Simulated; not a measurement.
## Calculated ²⁰⁹Bi NMR of the central transition for Bi₂Te₂S

Cell: an entry of the Crystallography Open Database (COD), ions relaxed with PBE at fixed cell.

```xyz
5
Lattice="2.1585 1.2462 10.0042 -2.1585 1.2462 10.0042 0.0000 -2.4925 10.0042" Properties=species:S:1:pos:R:3 pbc="T T T"
Bi    0.0000    0.0000   18.2879
Bi    0.0000    0.0000   11.7246
Te    0.0000    0.0000    6.5101
Te    0.0000    0.0000   23.5025
S     0.0000    0.0000    0.0000
```

Atoms are numbered from 1 in the order listed; like atoms form one site, named after its first atom.

Computed with an electronic-structure code: DFT, PBE, plane waves and PAW (field gradients read without the response of the frozen cores, which leaves them typically 4 to 6 % off), scalar-relativistic, 420 eV cutoff, Γ-centred 8×8×8 k-points, Fermi–Dirac smearing 0.02 eV.

²⁰⁹Bi has I = 9/2 and Q = -516.0 mb (Pyykkö 2018); at 18.8 T its Larmor frequency is ν₀ = 130.9 MHz (from the bare nuclear moment; shielding lowers the observed one by a per cent or two). Only the quadrupole interaction is simulated: positions count from each site's isotropic chemical shift, and J coupling is left out, as are shift anisotropy and dipolar coupling, which fast spinning averages.

Q: Simulate the second-order pattern (fast magic-angle spinning, Gaussian broadening 0.2 kHz) of site Bi (3 S at 3.03 Å, 3 Te at 3.06 Å).

A: The calculation gives C_Q = 18.3 MHz and η = 0.00, so ν_Q = 0.762 MHz and the centre of gravity lies at -27.1 ppm (-3.55 kHz).

(offset (kHz), height): (-9.218, 0), (-8.946, 1), (-8.675, 4), (-8.403, 4), (-8.132, 4), (-7.861, 4), (-7.589, 5), (-7.318, 4), (-7.046, 5), (-6.775, 5), (-6.503, 5), (-6.232, 5), (-5.960, 5), (-5.689, 24), (-5.418, 76), (-5.146, 47), (-4.875, 38), (-4.603, 34), (-4.332, 32), (-4.060, 31), (-3.789, 30), (-3.518, 30), (-3.246, 30), (-2.975, 31), (-2.703, 33), (-2.432, 35), (-2.160, 39), (-1.889, 46), (-1.617, 61), (-1.346, 100), (-1.075, 13), (-0.803, 0)

An axis of threefold or higher order runs through Bi, so V_zz lies along it and η is zero.

Spin–orbit coupling is left out, which by the program's warning shifts gradients at and beside heavy atoms such as Bi by some per cent, and by up to a factor of two. Newer work puts Q(²⁰⁹Bi) near −420 mb, which would lower these couplings by about a fifth. With a gap of 0.2 eV on this mesh, the gradients can still move by some per cent as the k-mesh gets denser.

The relaxation (5 steps) took 3.1 min of wall time (2.9 min of CPU time) and 0.69 GiB at its peak, on 1 thread of AMD EPYC (Zen 3) (x86_64; 62 cores open to the job, memory cap 3.0 GiB, no GPU), a shared host with a load of 0.9 a core.
